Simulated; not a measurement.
# CsO2: a single-point run

Aim: a sound single-point run of CsO2. The structure is shown as the input types it.

Program: an electronic-structure code. Level of theory: DFT, PBE, all-electron PAW with datasets made for the crystal, scalar-relativistic. These are calculated values, not measurements.

1 further run of the same task is left out (it didn't finish).

## Step 1: The system as given

It takes space group I4/mmm (No. 139, tetragonal). Conventional cell: a = 4.477 Å, b = 4.477 Å, c = 7.350 Å, α = 90.00°, β = 90.00°, γ = 90.00°. Around Cs (site symmetry 4/mmm) lie 10 O at 3.08 to 3.22 Å. Around O (site symmetry 4mm) lie 1 O at 1.19 Å.

Structure file:

```cif
data_structure
_symmetry_space_group_name_H-M 'I4/mmm'
_symmetry_Int_Tables_number 139
_cell_length_a 4.4770
_cell_length_b 4.4770
_cell_length_c 7.3500
_cell_angle_alpha 90.000
_cell_angle_beta 90.000
_cell_angle_gamma 90.000
_cell_volume 147.32
loop_
_atom_site_label
_atom_site_type_symbol
_atom_site_symmetry_multiplicity
_atom_site_Wyckoff_symbol
_atom_site_fract_x
_atom_site_fract_y
_atom_site_fract_z
_atom_site_occupancy
Cs1 Cs 2 a 0.00000 0.00000 0.00000 1
O1 O 4 e 0.00000 0.00000 0.41890 1
```

## Step 2: The calculation

Contents of input.yaml:

```yaml
crystal:
  lattice:
    - [-2.2385, 2.2385, 3.675]
    - [2.2385, -2.2385, 3.675]
    - [2.2385, 2.2385, -3.675]
  atoms:
    - { symbol: Cs, position: [0.0, 0.0, 0.0] }
    - { symbol: O, position: [0.4189, 0.4189, 0.0] }
    - { symbol: O, position: [0.5811, 0.5811, 0.0] }
kpoints:
  mp_grid: { grid: [7, 7, 7] }
scf:
  Occupations: { method: fermi_dirac, width: 0.03 }
  max_iter: 50
hamiltonian:
  xc: pbe
  pseudopotentials: { kind: all_electron, datasets: crystal }
output:
  forces: true
  stress: true
  eigenvalues: true
  efg: { contact_densities: true }
```

Launch:

```bash
dft run input.yaml --threads 1 --pin off --max-ram 3072MiB --backend cpu --events-out ev --progress --plain --runs-dir out
```

The program printed:

```text
Error: YAML parse error: error: line 13 column 3: unknown field `Occupations`, expected one of max_iter, algorithm, n_extra_bands, self_checks, convergence, lower_state_search, omitted_lower_state_checks, lower_solution_reach, mixing, occupations, eigensolver, initial_density, exx
  --> <input>:13:3
   |
11 |   mp_grid: { grid: [7, 7, 7] }
12 | scf:
13 |   Occupations: { method: fermi_dirac, width: 0.03 }
   |   ^ unknown field `Occupations`, expected one of max_iter, algorithm, n_extra_bands, self_checks, convergence, lower_state_search, omitted_lower_state_checks, lower_solution_reach, mixing, occupations, eigensolver, initial_density, exx
14 |   max_iter: 50
15 | hamiltonian:
   |
```

Run time: 0.03 s. Hardware: 1 thread of Intel Xeon Platinum 8259CL at 2.50GHz (Skylake/Cascade Lake), shared host; peak memory 0.036 GiB.

## Step 3: Diagnosis

The run ended at the input check. The line that matters: «line 13 column 3: unknown field `Occupations`, expected one of max_iter, algorithm, n_extra_bands, self_checks, convergence, ...»

A key is misspelt, and the program accepts no key that it doesn't know.

What to do: correct the name of the key.

## Step 4: What came out

```
quantity           value
  ending         refused
   cause  a misspelt key
```

What this shows: Nothing from this run should be quoted.
